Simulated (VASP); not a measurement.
MgSi2: equation of state with PBE

The system is MgSi2.

```xyz
6
Lattice="-2.0123 3.2310 3.9230 2.0123 -3.2310 3.9230 2.0123 3.2310 -3.9230" Properties=species:S:1:pos:R:3 pbc="T T T"
Si    2.0123    0.3948    2.7476
Si    0.0000    2.8362    1.1754
Si    2.0123    2.8362    2.7476
Si    0.0000    0.3948    1.1754
Mg    2.0123    1.6155   -0.6197
Mg    0.0000    1.6155    4.5427
```

The cell comes from a database or a generator and needn't be the stable form of this composition.

```yaml
Program: VASP 6.6.1
Task: equation of state
Functional: PBE
Potentials_or_basis: VASP PAW PBE potentials, release 64 (Si, Mg)
Cutoff: 520 eV
k_mesh: 8 × 8 × 8
Occupations: fermi-dirac, width 0.05 eV
Spin: no spin polarisation
```

```
Equilibrium volume                        : 17.04 Å³/atom
Bulk modulus at fixed shape and positions : 72 GPa
Pressure derivative of the bulk modulus   : 5.1
```

Energy against volume, from the lowest point:
| volume (Å³/atom) | energy (meV/atom) |
| --- | --- |
| 15.984 | 16.67 |
| 16.324 | 7.33 |
| 16.664 | 1.92 |
| 17.004 | 0.00 |
| 17.344 | 1.17 |
| 17.684 | 5.06 |
| 18.024 | 11.37 |

All runs of the series together: 19 min on 1 thread of Intel(R) Xeon(R) Platinum 8259CL CPU @ 2.50GHz (Skylake/Cascade Lake), on a shared host.

Caveat: the cell was scaled at fixed shape and fractional positions, which overstates the stiffness of a crystal with free parameters, most of all of layers and chains.
